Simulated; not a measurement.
Wires are cut from relaxed bulk VN (Fm-3m, 8.72 Å³/atom, gap on the mesh 0.00 eV); atoms and period are relaxed, and energies count from that bulk.

Method: DFT PBE, scalar-relativistic, plane waves, PAW.

Cutoff 420 eV, Gaussian smearing of 0.05 eV, energies at zero smearing, symmetry of each start kept, no spin polarisation.

```tsv
start	atoms	k mesh	excess energy (eV per host atom)	line energy (eV/Å)	period (Å)	gap on the mesh (eV)	highest filled level or Fermi level under vacuum (eV)
[110] wire, 20 host atoms a period	20	1×1×18	0.454	3.142	2.893	0	-
[110] wire, 22 host atoms a period	22	1×1×18	0.502	3.717	2.968	0	4.27
```

A dash: not computed, or not clear enough to read.

Each run keeps its start's symmetry and one magnetic start, so lower states can exist.

Cost: 2 runs of about 81 core-minutes in all, on Arm Neoverse V1 (shared hosts).